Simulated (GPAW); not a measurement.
# AlP: band structure with PBE

**Experimental background.**

A printed reference work, data compilation reports, for a bulk crystal of AlP at 4.2 K: band gap 2.505 eV (indirect).

The system is AlP.

```
CELL_PARAMETERS angstrom
0.00000 2.72550 2.72550
2.72550 0.00000 2.72550
2.72550 2.72550 0.00000
ATOMIC_POSITIONS crystal
P 0.25000 0.25000 0.25000
Al 0.00000 0.00000 0.00000
```

```
Program             : GPAW 26.7.0
Task                : band structure
Functional          : PBE
Potentials or basis : GPAW PAW data sets (gpaw-data 1.2.1)
Basis               : lcao:dzp
Grid spacing        : 0.2 Å
k mesh              : 8 × 8 × 8
Occupations         : fermi-dirac, width 0.05 eV
Spin                : no spin polarisation
Maxiter             : 150
Band path           : GXWKGLUWLK,UX
Band points         : 60
```

```
Band gap on the k mesh  : 1.59 eV, indirect (least direct gap 3.37 eV)
Band gap along the path : 1.59 eV, indirect (least direct gap 3.37 eV)
```

Levels at the corners of the path, in eV from the valence-band top:
```
point  band 1  band 2  band 3  band 4  band 5  band 6  band 7
    Γ  -11.57    0.00    0.00    0.00    3.37    4.71    4.71
    X   -9.20   -5.38   -2.14   -2.14    1.59    2.64   11.31
    W   -9.15   -4.99   -3.22   -2.87    4.45    6.19    6.31
    K   -9.23   -5.09   -3.47   -1.76    2.48    5.29    8.91
    Γ  -11.57    0.00    0.00    0.00    3.37    4.71    4.71
    L   -9.88   -5.60   -0.78   -0.78    2.88    5.02    5.02
    U   -9.23   -5.09   -3.47   -1.76    2.48    5.29    8.91
    W   -9.15   -4.99   -3.22   -2.87    4.45    6.19    6.31
    L   -9.88   -5.60   -0.78   -0.78    2.88    5.02    5.02
    K   -9.23   -5.09   -3.47   -1.76    2.48    5.29    8.91
    U   -9.23   -5.09   -3.47   -1.76    2.48    5.29    8.91
    X   -9.20   -5.38   -2.14   -2.14    1.59    2.64   11.31
```

Wall time 70 s on 1 thread of Intel(R) Xeon(R) Platinum 8488C (Sapphire Rapids), on a shared host, peak memory 0.17 GiB.

Measured gap of AlP: 2.505 eV (indirect; 4.2 K; a printed reference work, data compilation). This calculation gives 1.59 eV (-0.91 eV). The value is that of PBE in an atomic basis (GPAW PAW data sets (gpaw-data 1.2.1), lcao:dzp), whose error adds to the functional's,, without temperature or zero-point motion. Semilocal functionals fall short of measured gaps as a rule.

Caveat: the basis of atomic orbitals isn't converged, which shifts pressures, moduli and gaps.
